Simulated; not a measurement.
Clean, relaxed (001) surface of BN, space group P6_3/mmc (No. 194) (top face towards +c; held atoms: 1, 2, 3, 4, 5, 6, 7, 8, 9, 10, 11, 12, 13, 14, 15, 16, 17, 18):

```yaml
crystal:
  lattice:
    - [7.51931, 0.00000, 0.00000]
    - [-3.75966, 6.51192, 0.00000]
    - [0.00000, 0.00000, 19.30842]
  atoms:
    - { symbol: B, position: [0.22222, 0.11111, 0.41433] }
    - { symbol: B, position: [0.22222, 0.44444, 0.41433] }
    - { symbol: B, position: [0.22222, 0.77778, 0.41433] }
    - { symbol: B, position: [0.55556, 0.11111, 0.41433] }
    - { symbol: B, position: [0.55556, 0.44444, 0.41433] }
    - { symbol: B, position: [0.55556, 0.77778, 0.41433] }
    - { symbol: B, position: [0.88889, 0.11111, 0.41433] }
    - { symbol: B, position: [0.88889, 0.44444, 0.41433] }
    - { symbol: B, position: [0.88889, 0.77778, 0.41433] }
    - { symbol: N, position: [0.11111, 0.22222, 0.41433] }
    - { symbol: N, position: [0.11111, 0.55556, 0.41433] }
    - { symbol: N, position: [0.11111, 0.88889, 0.41433] }
    - { symbol: N, position: [0.44444, 0.22222, 0.41433] }
    - { symbol: N, position: [0.44444, 0.55556, 0.41433] }
    - { symbol: N, position: [0.44444, 0.88889, 0.41433] }
    - { symbol: N, position: [0.77778, 0.22222, 0.41433] }
    - { symbol: N, position: [0.77778, 0.55556, 0.41433] }
    - { symbol: N, position: [0.77778, 0.88889, 0.41433] }
    - { symbol: B, position: [0.11111, 0.22222, 0.58916] }
    - { symbol: B, position: [0.11111, 0.55556, 0.58916] }
    - { symbol: B, position: [0.11111, 0.88889, 0.58916] }
    - { symbol: B, position: [0.44444, 0.22222, 0.58916] }
    - { symbol: B, position: [0.44444, 0.55556, 0.58916] }
    - { symbol: B, position: [0.44444, 0.88889, 0.58916] }
    - { symbol: B, position: [0.77778, 0.22222, 0.58916] }
    - { symbol: B, position: [0.77778, 0.55556, 0.58916] }
    - { symbol: B, position: [0.77778, 0.88889, 0.58916] }
    - { symbol: N, position: [0.22222, 0.11111, 0.58928] }
    - { symbol: N, position: [0.22222, 0.44444, 0.58928] }
    - { symbol: N, position: [0.22222, 0.77778, 0.58928] }
    - { symbol: N, position: [0.55556, 0.11111, 0.58928] }
    - { symbol: N, position: [0.55556, 0.44444, 0.58928] }
    - { symbol: N, position: [0.55556, 0.77778, 0.58928] }
    - { symbol: N, position: [0.88889, 0.11111, 0.58928] }
    - { symbol: N, position: [0.88889, 0.44444, 0.58928] }
    - { symbol: N, position: [0.88889, 0.77778, 0.58928] }
```

These are results of DFT PBE+D3(BJ), scalar-relativistic, plane waves, PAW, not measurements. Settings: cutoff 420 eV, Γ-centred mesh 3×3×1 on the computed 39-atom cell, Gaussian smearing of 0.05 eV; no spin polarisation. The cell repeats along c with a dipole correction in the vacuum.

H2Se is put on the top face, one molecule per 49.0 Å², and relaxed from 3 starts; the cell is lengthened along c to keep the vacuum. E_ads is per molecule, from the clean relaxed slab and the free relaxed molecule; negative means bound; no zero-point or thermal terms, forces under 0.04 eV/Å, and the free molecule is spin-polarised where open-shell. Heights count from the highest slab atom. Δp counts per cell along +c.

```json
{"start": "random tilt, lowest atom H over a top N site", "E_ads (eV)": "-0.20", "molecule": "whole", "lowest atom's height (Å)": "2.72", "shortest contact": "H–N 2.74 Å", "Δp (e·Å)": "-0.114"}
{"start": "heteroatom down, lowest atom Se over a hollow B-N site", "E_ads (eV)": "-0.18", "molecule": "whole", "lowest atom's height (Å)": "3.39", "shortest contact": "Se–B 3.59 Å", "Δp (e·Å)": "+0.092"}
{"start": "upright, lowest atom H over a top N site", "E_ads (eV)": "-0.22", "molecule": "whole", "lowest atom's height (Å)": "2.74", "shortest contact": "H–N 2.91 Å", "Δp (e·Å)": "+0.018"}
```

Each end is the local minimum that its start leads to.

Wall time of the runs, where recorded: PBE+D3(BJ) cell relaxation (4 atoms), 2.4 s; PBE+D3(BJ) single point (3 runs, 3 to 39 atoms), 2.5 to 19 s each; PBE+D3(BJ) relaxation (4 runs, 36 to 39 atoms), 16 s to 4.1 min each. They ran on 4 threads of Arm Neoverse V2 or Intel Xeon 6975P-C (Granite Rapids). Launch command of the longest: `dft run input.yaml --threads 4 --pin off --max-ram 10240MiB --backend cpu --events-out ev --progress --plain --runs-dir out`. This isn't a like-for-like benchmark. The hosts were shared with other jobs. The program was a development build.
